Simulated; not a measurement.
# PbSe: band structure with r2SCAN

The system is PbSe, a slab with vacuum.

```
Pb Se
1.0
     4.41489    0.00000    0.00000
    -0.01031    4.41488    0.00000
    -2.20229   -2.20744   12.00080
Pb Se
2 2
Direct
  0.80684 0.80730 0.61844
  0.18545 0.19981 0.38238
  0.28733 0.32315 0.62319
  0.68427 0.69990 0.37796
```

- Program: an electronic-structure code
- Task: band structure
- Functional: r2SCAN
- Potentials or basis: all-electron LAPW, scalar-relativistic
- Cutoff: 201 eV (chosen from the basis error)
- Basis error allowed: 0.002 eV/atom
- k mesh: 6 × 6 × 3
- Occupations: fermi-dirac, width 0.05 eV
- Spin: no spin polarisation

- Largest force: 0.395 eV/Å
- Band gap on the k mesh: 1.87 eV, direct
- Band gap along the path: 1.79 eV, direct

Forces in eV/Å, atoms in the order of the input:
```
Pb   0.006  0.013 -0.324
Pb  -0.005 -0.015  0.348
Se   0.066  0.004 -0.389
Se  -0.068 -0.002  0.365
```

Stress tensor (GPa, compression positive):
```
-0.65  0.02  0.15
 0.02 -0.66  0.03
 0.15  0.03 -1.41
```

Levels at the corners of the path, in eV from the valence-band top:
| point | band 57 | band 58 | band 59 | band 60 | band 61 | band 62 | band 63 | band 64 |
| --- | --- | --- | --- | --- | --- | --- | --- | --- |
| Γ | -2.36 | -1.44 | -1.43 | -0.54 | 2.34 | 4.33 | 4.91 | 5.13 |
| Y | -2.81 | -2.79 | -1.44 | -1.43 | 3.79 | 3.82 | 5.53 | 5.56 |
| C | -2.80 | -2.77 | -1.44 | -1.43 | 3.77 | 3.82 | 5.54 | 5.58 |
| D | -2.80 | -2.78 | -1.45 | -1.43 | 3.78 | 3.81 | 5.54 | 5.57 |
| X | -2.81 | -2.79 | -1.44 | -1.43 | 3.79 | 3.82 | 5.53 | 5.56 |
| Γ | -2.36 | -1.44 | -1.43 | -0.54 | 2.34 | 4.33 | 4.91 | 5.13 |
| Z | -2.36 | -1.44 | -1.43 | -0.54 | 2.26 | 4.91 | 4.92 | 5.22 |
| D1 | -2.80 | -2.78 | -1.45 | -1.43 | 3.78 | 3.81 | 5.54 | 5.57 |

Run time: 4.8 min on 2 threads of Intel(R) Xeon(R) Processor @ 2.50GHz (Skylake/Cascade Lake), on a shared host, peak memory 0.98 GiB.

Caveat: spin-orbit coupling is left out, which as a rule narrows the gap of such compounds by several tenths of an eV.
